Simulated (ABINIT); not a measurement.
A calculation with ABINIT 10.8.3 (patched build) of CsCaH3 (ASE script, Cartesian positions):

run.py

```python
import json, os
import numpy as np
from ase.units import GPa
from ase.calculators.abinit import Abinit, AbinitProfile
from ase.io import read

atoms = read('CsCaH3.xyz')

profile = AbinitProfile(command='abinit', pp_paths=[os.path.abspath('pseudos')])
params = dict(
    pps='pawxml', xc='PBE',
    ecut=680.2847,
    pawecutdg=1278.9352,
    kptopt=1,
    ngkpt=[6, 6, 6],
    nshiftk=1,
    shiftk=[0.0, 0.0, 0.0],
    ixc=11,
    nband=15,
    occopt=3,
    tsmear=0.05,
    nstep=100,
    tolvrs=1e-09,
    prtwf=0,
    prtden=0,
)

atoms.calc = Abinit(profile=profile, directory='run', **params)
energy = atoms.get_potential_energy()
forces = atoms.get_forces()
stress = atoms.get_stress()
print(f'energy {energy:.6f} eV')
print('forces (eV/A)')
print(np.round(forces, 5))
print('stress (GPa, Voigt, tension positive)', np.round(stress / GPa, 4))
json.dump(dict(energy=energy, forces=forces.tolist(), stress=stress.tolist(), cell=atoms.cell.tolist(), frac=atoms.get_scaled_positions(wrap=False).tolist()), open('results.json', 'w'))
```

File CsCaH3.xyz:

```xyz
5
Lattice="4.6211860000 0.0000000000 0.0000000000 0.0000000000 4.6211860000 0.0000000000 0.0000000000 0.0000000000 4.6211860000" Properties=species:S:1:pos:R:3 pbc="T T T"
Cs     0.0000000000      0.0000000000      0.0000000000
Ca     2.3105930000      2.3105930000      2.3105930000
H      2.3105930000      2.3105930000      0.0000000000
H      0.0000000000      2.3105930000      2.3105930000
H      2.3105930000      0.0000000000      2.3105930000
```

Potentials or basis: JTH PAW PBE v2.0.

Run with:

```console
$ python run.py
```

The cell comes from a database or a generator and needn't be the stable form of this composition.

Write the same calculation in another form: native input, structure from a POSCAR.

As run:

The input run.abi:

```
# Pseudopotentials
pp_dirpath "./"
pseudos "Cs.GGA_PBE-JTH.xml, Ca.GGA_PBE-JTH.xml, H.GGA_PBE-JTH.xml"

# Structure
structure "poscar:POSCAR"
natom 5

# Plane-wave basis
ecut 25.0
pawecutdg 47.0

# k points
kptopt 1
ngkpt 6 6 6
nshiftk 1
shiftk 0.0 0.0 0.0

# Exchange and correlation
ixc 11

# Bands and occupations
nband 15
occopt 3
tsmear 0.05 eV

# SCF cycle
nstep 100
tolvrs 1.0e-9

# Output
iomode 3
prtwf 0
prtden 0
prteig 0
prtebands 0
prtvol 2
```

The input POSCAR:

```
CsCaH3
1.0
    4.6211860000      0.0000000000      0.0000000000
    0.0000000000      4.6211860000      0.0000000000
    0.0000000000      0.0000000000      4.6211860000
Cs Ca H
1 1 3
Direct
    0.0000000000      0.0000000000      0.0000000000  Cs
    0.5000000000      0.5000000000      0.5000000000  Ca
    0.5000000000      0.5000000000      0.0000000000  H
    0.0000000000      0.5000000000      0.5000000000  H
    0.5000000000      0.0000000000      0.5000000000  H
```

Potentials or basis: JTH PAW PBE v2.0.

Run with:

```console
$ abinit run.abi > log 2>&1
```

Both were run:

|  | ASE script, Cartesian positions | native input, structure from a POSCAR |
| --- | --- | --- |
| Pressure | -0.1 GPa | -0.1 GPa |
| Band gap on the k mesh | 3.15 eV, direct | 3.15 eV, direct |
| Valence electrons inside the program's atomic spheres | Cs 5.40; Ca 7.41; H 0.43 | Cs 5.40; Ca 7.41; H 0.43 |

Keys that steer only the numerical path or the files written may differ.

Caveat: spin-orbit coupling is left out, which moves the levels of the heavy elements.

Run times: of two timed runs behind this (PBE single point; inputs of 5 atoms), the shorter needed 48 s of wall time and the longer 52 s, on one thread of Intel Xeon at 2.7 GHz. The hosts were shared with other jobs, which can slow a run.
